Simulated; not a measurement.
A run of the program is set up as follows.

input.yaml

```yaml
crystal:
  lattice:
    - [3.3385202152, 0.0, 0.0]
    - [-1.6692601076, 2.8912433174, 0.0]
    - [0.0, 0.0, 12.55107349]
  atoms:
    - { symbol: Ta, position: [0.0, 0.0, 0.75] }
    - { symbol: Ta, position: [0.0, 0.0, 0.25] }
    - { symbol: S, position: [0.3333333333, 0.6666666667, 0.37346722] }
    - { symbol: S, position: [0.6666666667, 0.3333333333, 0.87346722] }
    - { symbol: S, position: [0.6666666667, 0.3333333333, 0.62653278] }
    - { symbol: S, position: [0.3333333333, 0.6666666667, 0.12653278] }
hamiltonian:
  xc: pbesol
  pseudopotentials: { kind: paw }
kpoints:
  mp_grid: { grid: [9, 9, 3] }
  band_path:
    path:
      - [[0.0, 0.0, 0.0], [0.5, 0.0, 0.0], [0.3333333333, 0.3333333333, 0.0], [0.0, 0.0, 0.0], [0.0, 0.0, 0.5], [0.5, 0.0, 0.5], [0.3333333333, 0.3333333333, 0.5], [0.0, 0.0, 0.5]]
      - [[0.5, 0.0, 0.5], [0.5, 0.0, 0.0]]
      - [[0.3333333333, 0.3333333333, 0.0], [0.3333333333, 0.3333333333, 0.5]]
    npoints: 14
scf:
  occupations: { method: fermi_dirac, width: 0.05 }
  n_extra_bands: 15
output:
  forces: true
  stress: true
  eigenvalues: true
  fatbands: true
```

Potentials or basis: built-in PAW.

Launch:

```bash
$ dft run input.yaml --threads 2 --pin off --max-ram 5120MiB --backend cpu --events-out ev --progress --plain --runs-dir out
```

Task: Estimate the pressure.

Result: -2.8 GPa.

Task: Estimate the largest force.

Result: 0.067 eV/Å.

Task: Estimate the band gap on the k mesh.

Result: None (metal or under the smearing width).

Stress tensor (GPa, compression positive):
```
-3.56  0.00  0.00
 0.00 -3.56  0.00
 0.00  0.00 -1.17
```

Caveat: spin-orbit coupling is left out, which moves the levels of the heavy elements; this functional lacks dispersion, which binds the layers, so the pressure and a relaxed spacing across them are unreliable; the PAW data sets come from PBE, with cores solved anew for the run's functional, which leaves a small shift of forces and pressure.

Timing: the PBEsol band structure behind this (6 atoms in its input) took 12 s (wall time) on 2 threads of AMD EPYC 7B13 (Zen 3), with a peak memory of 0.61 GiB. The host was shared, and the program was a development build.
